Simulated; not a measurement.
Run this with the program, Python API and show what comes out.

`csh.py`:
```python
"""Stop the SCF of CsH from a callback once the residual is small."""

import dft as az


def main() -> None:
    lattice = az.Lattice.of(
        (0.0, 3.188, 3.188),
        (3.188, 0.0, 3.188),
        (3.188, 3.188, 0.0),
    )
    sites = [
        ("Cs", (0.0, 0.0, 0.0)),
        ("H", (0.5, 0.5, 0.5)),
    ]
    structure = az.Crystal(lattice=lattice)
    for symbol, position in sites:
        structure = structure.atom(symbol, position)

    job = (
        structure.calculation()
        .functional("r2scan")
        .basis(14 * az.Ha)
        .accuracy("medium")
        .kpoints(6, 6, 6)
        .occupations("Fixed")
        .scf(tolerance=1e-07)
    )

    token = az.CancelToken()


    def watch(event):
        if event["event"] == "scf_iter":
            row = event["data"]
            print(f"iteration {row['iter']:2d}  Harris-Foulkes {row['harris_foulkes_ev']:.5f} eV  residual {row['dr2_ev']:.2e} eV")
            if row["dr2_ev"] < 1e-4:
                token.cancel()


    try:
        job.session().plan().execute(on_event=watch, cancel=token)
        print("finished before the stop was seen")
    except az.CancelledError:
        print("stopped by the token")


if __name__ == "__main__":
    main()
```

Output of `python csh.py`:
```text
DeckWarning: basis.ecutwfc = 380.959407443832 eV is below the records' recommended 500 eV, and the density's cutoff is lower with it unless basis.ecutrho_ratio is high enough to keep the records' density cutoff: compare with a run at a higher cutoff
iteration  1  Harris-Foulkes -5702.38235 eV  residual 1.06e-02 eV
iteration  2  Harris-Foulkes -5702.38606 eV  residual 3.99e-04 eV
iteration  3  Harris-Foulkes -5702.38618 eV  residual 4.35e-05 eV
stopped by the token
```
(Warnings from the package without file and line.)

These settings explore the input space; cutoff and mesh may be short of convergence. The cutoff lies under the one recommended for these potentials. The structure is a deposited one; some such entries were measured under pressure or heat, so a shift against it needn't be the functional's error alone. Hardware and time: 0.8 s on 1 thread of Intel(R) Xeon(R) 6975P-C (Granite Rapids) (shared host), peak memory 0.41 GiB.
